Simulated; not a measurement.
The system is CrB2.

```xyz
3
Lattice="2.9700 0.0000 0.0000 -1.4850 2.5721 0.0000 0.0000 0.0000 3.0700" Properties=species:S:1:pos:R:3 pbc="T T T"
Cr    0.0000    0.0000    0.0000
B     1.4850    0.8574    1.5350
B     0.0000    1.7147    1.5350
```

Base run:

- Program: an electronic-structure code
- Functional: PBE
- Potentials or basis: built-in PAW
- Cutoff: 420 eV (not typed: the program's choice for these potentials)
- k mesh: 9 × 9 × 7
- Occupations: fermi-dirac, width 0.05 eV
- Spin: collinear spin, ferromagnetic start
- Starting moments: [2.2, 0.0, 0.0] μB
- Fixed moment: 2.2 μB

Its results: pressure 5.4 GPa; site moments Cr +2.02; B -0.02 μB.

After a change of settings the same cell gave: pressure -2.4 GPa; site moments Cr +1.42; B -0.02 μB. Which change was it?
A. fixed moment from 2.2 μB to 4.5 μB; moments at the start from [2.2, 0.0, 0.0] to [4.5, 0.0, 0.0]
B. fixed moment from 2.2 μB to 1.5 μB; moments at the start from [2.2, 0.0, 0.0] to [1.5, 0.0, 0.0]
C. fixed moment from 2.2 μB to 3 μB; moments at the start from [2.2, 0.0, 0.0] to [3.0, 0.0, 0.0]
D. fixed moment from 2.2 μB to 0.8 μB; moments at the start from [2.2, 0.0, 0.0] to [0.8, 0.0, 0.0]

B.

Caveats: the total moment is fixed, so each spin has its own Fermi level; a cell with one magnetic atom can't hold antiferromagnetic order, which such compounds often take; the thresholds are loose for stress.

Run times: 7 timed runs behind this (PBE single point; inputs of 3 atoms) needed 1.4 to 2.3 s of wall time each (median 1.9 s), on 2 threads of Arm Neoverse V2. Launch command: `dft run input.yaml --threads 2 --pin off --max-ram 5632MiB --backend cpu --events-out ev --progress --plain --runs-dir out`. The hosts were shared, so the times are rough. The program was a development build.
